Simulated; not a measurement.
**Ta: energy and pressure over a range of volumes**

How stiff is Ta, and at what volume does the pressure vanish? The cell is scaled evenly, atoms carried along, and solved with LAPW, PAW and all-electron datasets made for the crystal.

This is Ta in the fcc structure; at room conditions it is bcc.

Computed with an electronic-structure code (DFT r²SCAN, scalar-relativistic, unless a step's input says otherwise).

1 further run of the same task is left out (it didn't finish).

### 1 Starting point

Symmetry: Fm-3m, No. 225, cubic system. Conventional cell: a = 4.172 Å, b = 4.172 Å, c = 4.172 Å, α = 90.00°, β = 90.00°, γ = 90.00°. Ta (site symmetry m-3m) is surrounded by 12 Ta at 2.95 Å.

As a file:

```
Ta
1.0
     0.00000    2.08591    2.08591
     2.08591    0.00000    2.08591
     2.08591    2.08591    0.00000
Ta
1
Direct
  0.00000 0.00000 0.00000
```

The cell is one relaxed in the Materials Project, used as it stands.

### 2 Volume × 0.95, LAPW

input.yaml

```yaml
crystal:
  lattice:
    - [0.0, 2.050544637, 2.050544637]
    - [2.050544637, 0.0, 2.050544637]
    - [2.050544637, 2.050544637, 0.0]
  atoms:
    - { symbol: Ta, position: [0.0, 0.0, 0.0] }
kpoints:
  mp_grid: { grid: [14, 14, 14] }
scf:
  occupations: { method: fermi_dirac, width: 0.08 }
hamiltonian:
  xc: r2scan
  pseudopotentials: { kind: all_electron, lapw: { basis_error: 0.0005 } }
output:
  forces: true
  stress: true
  eigenvalues: true
```

Command:

```sh
> dft run input.yaml --threads 1 --pin off --max-ram 2048MiB --backend cpu --events-out ev --progress --plain --runs-dir out
```

The program printed, cut to the lines that bear on the results:

```text
LAPW: plane waves up to 8.466 Å⁻¹, error target 5.0e-4 eV per atom; small_component_spin mean_spin; Ta in spheres of 1.450 Å, 43 of its electrons in bands, Dirac shells []
[...]
Pseudopotentials: kind: all_electron
Pseudopotential: Ta, LAPW, valence charge 43, Koelling and Harmon's equation, gaussian nucleus
Functional definition: r2SCAN
[...]
Crystal: 1 atoms, lattice volume = 17.244 Å³
Basis set: ecut = 273.0905171792638 eV, 169 PW (Γ), exchange–correlation at level 3
Bands: 26, of which v1, the nominal top of the filled ones, is band 22 counted from 1 (21 counted from 0)
Symmetry: 48 space group operations
Space group: Fm-3m (ITA 225), of the structure as read, at distance tolerance 2.6e-5 Å
k-points: 104 of 2744
[...]
SCF iter   1: F=—  HF=-424615.293762 eV  |F-HF|=—  |Δ(HF+E_count)|=         —  Δρ=2.71e-2  dr2=7.11e-2  dr2_τ=5.93e-1  ethr=1.64e-4  ⟨swp⟩=2.9  Hψ=16739  notcnv=0
[...]
the basis was enlarged: its passes take 4.5 MiB over the memory plan, 1 of 1 planned eigensolver slots
[...]
SCF iter  10: F=-424615.308175 eV  HF=-424615.308175 eV  |F-HF|=2.91e-10  |Δ(HF+E_count)|=   1.40e-9  Δρ=1.73e-6  dr2=3.53e-10  dr2_τ=9.30e-9  ethr=2.27e-11  ⟨swp⟩=2.0  Hψ=8099  notcnv=0
[...]
SCF converged after 10 iterations
Free energy (F): -424615.308175 eV
[...]
E sigma→0 (E₀):  -424615.297471 eV
Entropy (-TS):   -0.021409 eV (-21.409 meV/atom)
Fermi energy:    26.305237 eV
[...]
--- Forces (eV/Å), atoms counted from 1 ---
  atom   1  Ta     0.00000000    -0.00000000     0.00000000
[...]
--- Stress (GPa, compression-positive) ---
       17.336674       0.000000       0.000000
        0.000000      17.336674      -0.000000
        0.000000      -0.000000      17.336674
  P = ⅓ Tr σ = 17.3367 GPa (173.367 kbar)
--- Band table (eV; the first three rows and the last of 104) ---
  k-point 0: bands = ["-375.7008", "-375.7008", "-375.7008", "-193.8187", "-193.8187", "-193.7994", "-193.7994", "-193.7994", "-42.9762", "-8.1679", "-8.1679", "-8.1679", "6.7631", "6.7798", "6.7798", "6.7798", "6.8600", "6.8600", "6.8600", "17.3879", "26.7486", "26.7486", "26.7486", [...]
[...]
```

Wall time 20 s (1 thread, shared host).

This run gives: pressure 17.34 GPa; no gap.

### 3 Volume × 0.95, PAW

input.yaml, as its differences from that of step 2:

```diff
@@ -13,3 +13,3 @@
   xc: r2scan
-  pseudopotentials: { kind: all_electron, lapw: { basis_error: 0.0005 } }
+  pseudopotentials: { kind: paw }
 output:
@@ -18 +18,2 @@
   eigenvalues: true
+  efg: { contact_densities: true }
```

Command:

```sh
> dft run input.yaml --threads 1 --pin off --max-ram 2048MiB --backend cpu --events-out ev --progress --plain --runs-dir out
```

The program printed, cut to the lines that bear on the results:

```text
Ta: output.efg is read without spin–orbit coupling, which moves field gradients at and beside such atoms by some per cent and up to a factor of two; PAW files take it under magnetization.noncollinear and magnetization.spin_orbit
[...]
Pseudopotentials: kind: paw
Pseudopotential: Ta, paw, valence charge 13, recommended cutoff 500 eV (meta_gga)
[... 1 set-up line as earlier in the session ...]
[...]
Crystal: 1 atoms, lattice volume = 17.244 Å³
Basis set: ecut = 500 eV, 411 PW (Γ), exchange–correlation on 96×96×96 points (64 copies of the dense FFT grid, shifted against one another)
Bands: 11, of which v1, the nominal top of the filled ones, is band 7 counted from 1 (6 counted from 0)
[... 2 set-up lines as earlier in the session ...]
k-points: 104 of 2744
[...]
SCF converged after 6 iterations
Free energy (F): -9944.015466 eV
[...]
E sigma→0 (E₀):  -9944.004789 eV
Entropy (-TS):   -0.021355 eV (-21.355 meV/atom)
Fermi energy:    19.880284 eV
[...]
--- Forces (eV/Å), atoms counted from 1 ---
  atom   1  Ta    -0.00000000    -0.00000000    -0.00000000
[...]
--- Stress (GPa, compression-positive) ---
       17.562158      -0.000000       0.000000
       -0.000000      17.562158       0.000000
        0.000000       0.000000      17.562158
  P = ⅓ Tr σ = 17.5622 GPa (175.622 kbar)
--- PAW observables at the nuclei: V_zz in 10²¹ V/m², potentials from the cell's mean, atoms counted from 1 ---
  atom   1  Ta V_zz =    -0.000000   η = 0.0000   by run symmetry: forbidden
            electrostatic potential = -14503.162933 V   contact ρ = 8150810.335341 e/Å³
--- Band table (eV; the first three rows and the last of 104) ---
  k-point 0: bands = ["-49.3676", "-14.5755", "-14.5755", "-14.5755", "10.9721", "20.3288", "20.3288", "20.3288", "23.9496", "23.9496", "32.6376"]
[...]
```

It took 5.1 s on 1 thread, shared host.

Read from it: pressure 17.56 GPa; no gap.

### 4 Volume × 0.95, crystal datasets

input.yaml, as its differences from that of step 3:

```diff
@@ -13,3 +13,3 @@
   xc: r2scan
-  pseudopotentials: { kind: paw }
+  pseudopotentials: { kind: all_electron, datasets: crystal }
 output:
```

Command:

```sh
> dft run input.yaml --threads 1 --pin off --max-ram 2048MiB --backend cpu --events-out ev --progress --plain --runs-dir out
```

The program printed, cut to the lines that bear on the results:

```text
[...]
Ta: output.efg is read without spin–orbit coupling, which moves field gradients at and beside such atoms by some per cent and up to a factor of two; PAW files take it under magnetization.noncollinear and magnetization.spin_orbit
[...]
[... 1 set-up line as earlier in the session ...]
Pseudopotential: Ta, paw, valence charge 27, recommended cutoff 440 eV (normal), Koelling and Harmon's equation, gaussian nucleus
[... 1 set-up line as earlier in the session ...]
[...]
Crystal: 1 atoms, lattice volume = 17.244 Å³
Basis set: ecut = 440 eV, 339 PW (Γ), exchange–correlation on 81×81×81 points (27 copies of the dense FFT grid, shifted against one another)
Bands: 18, of which v1, the nominal top of the filled ones, is band 14 counted from 1 (13 counted from 0)
[... 2 set-up lines as earlier in the session ...]
k-points: 104 of 2744
[...]
Fermi energy:    26.305165 eV
[...]
  The terms above E_closure are by the made datasets' own strengths, without shells solved beside the bands.
--- Forces (eV/Å), atoms counted from 1 ---
  atom   1  Ta     0.00000000     0.00000000    -0.00000000
[...]
--- Stress (GPa, compression-positive) ---
       17.338521      -0.000000       0.000000
        0.000000      17.338521       0.000000
       -0.000000       0.000000      17.338521
  P = ⅓ Tr σ = 17.3385 GPa (173.385 kbar)
--- PAW observables at the nuclei: V_zz in 10²¹ V/m², potentials from the cell's mean, atoms counted from 1 ---
  atom   1  Ta V_zz =    -0.000000   η = 0.0000   by run symmetry: forbidden
            electrostatic potential = -14503.025084 V   contact ρ = 8134438.781225 e/Å³
--- Band table (eV; the first three rows and the last of 104) ---
  k-point 0: bands = ["-42.9762", "-8.1679", "-8.1679", "-8.1679", "6.7630", "6.7799", "6.7799", "6.7799", "6.8599", "6.8599", "6.8599", "17.3878", "26.7486", "26.7486", "26.7486", "30.3674"]
[...]
```

Run time: 23 s. Hardware: 1 thread, shared host.

In short: pressure 17.34 GPa; no gap.

### 5 Volume × 0.975, LAPW

input.yaml

```yaml
crystal:
  lattice:
    - [0.0, 2.0683763549, 2.0683763549]
    - [2.0683763549, 0.0, 2.0683763549]
    - [2.0683763549, 2.0683763549, 0.0]
  atoms:
    - { symbol: Ta, position: [0.0, 0.0, 0.0] }
kpoints:
  mp_grid: { grid: [14, 14, 14] }
scf:
  occupations: { method: fermi_dirac, width: 0.08 }
hamiltonian:
  xc: r2scan
  pseudopotentials: { kind: all_electron, lapw: { basis_error: 0.0005 } }
output:
  forces: true
  stress: true
  eigenvalues: true
```

Command:

```sh
> dft run input.yaml --threads 1 --pin off --max-ram 2048MiB --backend cpu --events-out ev --progress --plain --runs-dir out
```

The program printed, cut to the lines that bear on the results:

```text
LAPW: plane waves up to 8.370 Å⁻¹, error target 5.0e-4 eV per atom; small_component_spin mean_spin; Ta in spheres of 1.463 Å, 37 of its electrons in bands, Dirac shells []
[...]
[... 1 set-up line as earlier in the session ...]
Pseudopotential: Ta, LAPW, valence charge 37, Koelling and Harmon's equation, gaussian nucleus
[... 1 set-up line as earlier in the session ...]
[...]
Crystal: 1 atoms, lattice volume = 17.698 Å³
Basis set: ecut = 266.94422834719074 eV, 169 PW (Γ), exchange–correlation at level 3
Bands: 23, of which v1, the nominal top of the filled ones, is band 19 counted from 1 (18 counted from 0)
[... 2 set-up lines as earlier in the session ...]
k-points: 104 of 2744
[...]
SCF iter   1: F=—  HF=-424615.338865 eV  |F-HF|=—  |Δ(HF+E_count)|=         —  Δρ=2.71e-2  dr2=7.41e-2  dr2_τ=5.80e-1  ethr=1.99e-4  ⟨swp⟩=2.9  Hψ=15173  notcnv=0
[...]
the basis was enlarged: its passes take 4.5 MiB over the memory plan, 1 of 1 planned eigensolver slots
[...]
SCF iter   9: F=-424615.348086 eV  HF=-424615.348086 eV  |F-HF|=1.51e-9  |Δ(HF+E_count)|=   1.06e-8  Δρ=6.67e-6  dr2=7.45e-9  dr2_τ=9.62e-8  ethr=2.95e-10  ⟨swp⟩=2.0  Hψ=7060  notcnv=0
[...]
SCF converged after 9 iterations
Free energy (F): -424615.348086 eV
[...]
E sigma→0 (E₀):  -424615.337174 eV
Entropy (-TS):   -0.021825 eV (-21.825 meV/atom)
Fermi energy:    25.562860 eV
[...]
--- Forces (eV/Å), atoms counted from 1 ---
  atom   1  Ta    -0.00000000     0.00000000    -0.00000000
[...]
--- Stress (GPa, compression-positive) ---
       10.974854       0.000000       0.000000
        0.000000      10.974854      -0.000000
        0.000000      -0.000000      10.974854
  P = ⅓ Tr σ = 10.9749 GPa (109.749 kbar)
--- Band table (eV; the first three rows and the last of 104) ---
[... band rows left out ...]
[...]
```

Run time: 18 s. Hardware: 1 thread, shared host.

In short: pressure 10.97 GPa; no gap.

### 6 Volume × 0.975, PAW

input.yaml, as its differences from that of step 5:

```diff
@@ -13,3 +13,3 @@
   xc: r2scan
-  pseudopotentials: { kind: all_electron, lapw: { basis_error: 0.0005 } }
+  pseudopotentials: { kind: paw }
 output:
@@ -18 +18,6 @@
   eigenvalues: true
+  efg: { contact_densities: true }
+  write_density: true
+  write_potential: true
+  elf: true
+  volumetric_format: npy
```

Command:

```sh
> dft run input.yaml --threads 1 --pin off --max-ram 2048MiB --backend cpu --events-out ev --progress --plain --runs-dir out
```

The program printed, cut to the lines that bear on the results:

```text
Ta: output.efg is read without spin–orbit coupling, which moves field gradients at and beside such atoms by some per cent and up to a factor of two; PAW files take it under magnetization.noncollinear and magnetization.spin_orbit
[...]
[... 3 set-up lines as earlier in the session ...]
[...]
Crystal: 1 atoms, lattice volume = 17.698 Å³
Basis set: ecut = 500 eV, 459 PW (Γ), exchange–correlation on 96×96×96 points (64 copies of the dense FFT grid, shifted against one another)
Bands: 11, of which v1, the nominal top of the filled ones, is band 7 counted from 1 (6 counted from 0)
[... 2 set-up lines as earlier in the session ...]
k-points: 104 of 2744
[...]
SCF converged after 6 iterations
Free energy (F): -9944.055915 eV
[...]
E sigma→0 (E₀):  -9944.045025 eV
Entropy (-TS):   -0.021779 eV (-21.779 meV/atom)
Fermi energy:    19.301992 eV
[...]
--- Forces (eV/Å), atoms counted from 1 ---
  atom   1  Ta     0.00000000    -0.00000000     0.00000000
[...]
--- Stress (GPa, compression-positive) ---
       11.121178      -0.000000      -0.000000
       -0.000000      11.121178       0.000000
       -0.000000       0.000000      11.121178
  P = ⅓ Tr σ = 11.1212 GPa (111.212 kbar)
--- PAW observables at the nuclei: V_zz in 10²¹ V/m², potentials from the cell's mean, atoms counted from 1 ---
  atom   1  Ta V_zz =    +0.000000   η = 0.0000   by run symmetry: forbidden
            electrostatic potential = -14502.283443 V   contact ρ = 8150803.010660 e/Å³
--- Band table (eV; the first three rows and the last of 104) ---
  k-point 0: bands = ["-50.0040", "-15.2497", "-15.2497", "-15.2497", "10.5013", "19.7692", "19.7692", "19.7692", "23.2748", "23.2748", "32.0088"]
[...]
```

Wall time 6.1 s (1 thread, shared host).

Result: pressure 11.12 GPa; no gap.

(Continued in part 2 of 2.)
